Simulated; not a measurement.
Calculated field gradients at the nuclei for Li2Cr2H4O9

The cell is a computed structure from the Materials Project (it need not be an observed phase), its atoms then relaxed with PBE in this cell.

```cif
data_Li2Cr2H4O9
_symmetry_space_group_name_H-M 'C2/c'
_symmetry_Int_Tables_number 15
_cell_length_a 7.6142
_cell_length_b 7.8456
_cell_length_c 12.9730
_cell_angle_alpha 90.000
_cell_angle_beta 96.357
_cell_angle_gamma 90.000
loop_
_atom_site_label
_atom_site_type_symbol
_atom_site_symmetry_multiplicity
_atom_site_Wyckoff_symbol
_atom_site_fract_x
_atom_site_fract_y
_atom_site_fract_z
Li1 Li 4 c 0.2500 0.7500 0.5000
Li3 Li 4 e 0.5000 0.7337 0.7500
Cr Cr 8 f 0.6215 0.3668 0.8593
H9 H 8 f 0.5136 0.9280 0.6031
H13 H 8 f 0.3441 0.9867 0.6481
O17 O 4 e 0.5000 0.4699 0.7500
O19 O 8 f 0.7321 0.2063 0.8197
O23 O 8 f 0.2575 0.0072 0.9145
O27 O 8 f 0.5154 0.3037 0.5628
O31 O 8 f 0.4071 0.8826 0.6304
```

One atom of each set is listed; the run and its k-mesh use a cell of 34 atoms with edges of 5.47, 5.47, 12.97 Å.

Level of theory: DFT, r2SCAN, plane waves and PAW, scalar-relativistic, 500 eV cutoff, Γ-centred 4×4×2 k-points, Fermi–Dirac smearing 0.02 eV.

Conventions: |V_zz| ≥ |V_yy| ≥ |V_xx|, η = (V_xx − V_yy)/V_zz, C_Q = eQV_zz/h. ν_Q = 3|C_Q|/[2I(2I − 1)].

⁶Li: I = 1, Q = -0.8080 mb; 53Cr: I = 3/2, Q = -150.0 mb; 2H: I = 1, Q = 2.858 mb; ¹⁷O: I = 5/2, Q = -25.58 mb. Q values from Pyykkö, Mol. Phys. 116, 1328 (2018).

| site | atoms | first shell | C_Q (MHz) | η | ν_Q (MHz) |
| --- | --- | --- | --- | --- | --- |
| Li1 | 2 | 6 O at 2.09–2.22 Å | -0.001 | 0.74 | 0.002 |
| Li3 | 2 | 5 O at 2.01–2.33 Å | -0.002 | 0.11 | 0.003 |
| Cr | 4 | 4 O at 1.61–1.80 Å | -13.8 | 0.40 | 6.91 |
| H9 | 4 | 1 O at 0.99 Å; also 1 O at 1.89 Å | 0.234 | 0.12 | 0.351 |
| H13 | 4 | 1 O at 0.99 Å; also 1 O at 1.88 Å | 0.232 | 0.12 | 0.348 |
| O17 | 2 | 2 Cr at 1.80 Å, 1 Li at 2.07 Å | -3.91 | 0.76 | 0.587 |
| O19 | 4 | 1 Cr at 1.63 Å; also 1 H at 1.88 Å, 1 Li at 2.33 Å | 2.89 | 0.63 | 0.434 |
| O23 | 4 | 1 Cr at 1.62 Å; also 1 H at 1.89 Å, 1 Li at 2.21 Å | 3.06 | 0.68 | 0.459 |
| O27 | 4 | 1 Cr at 1.61 Å, 1 Li at 2.09 Å, angle 162° | 2.73 | 0.53 | 0.410 |
| O31 | 4 | 2 H at 0.99 Å, 2 Li at 2.01–2.22 Å | 8.58 | 0.77 | 1.29 |

At H9 and H13 V_zz points along its bond to O (within 2°) in each case.

At this cell the principal stresses reach 5 GPa in size with r2SCAN, which can matter for small gradients. The largest force is 0.6 eV/Å, so the atoms aren't at the calculated equilibrium and relaxing them would move these values. With these PAW files V_zz is typically within 2 to 3 % of all-electron values, but misses above 10 % occur on Li. The lattice is static: at room temperature water may turn and average the couplings of its hydrogen.

The run behind this (34 atoms in its input) needed 1.7 min of wall time on one thread of Intel Xeon Platinum 8488C (Sapphire Rapids), with a peak memory of 1.6 GiB. Launch command: `dft run input.yaml --threads 1 --pin off --max-ram 3072MiB --backend cpu --events-out ev --progress --plain --runs-dir out`. The host was shared with other jobs. The program was a development build.
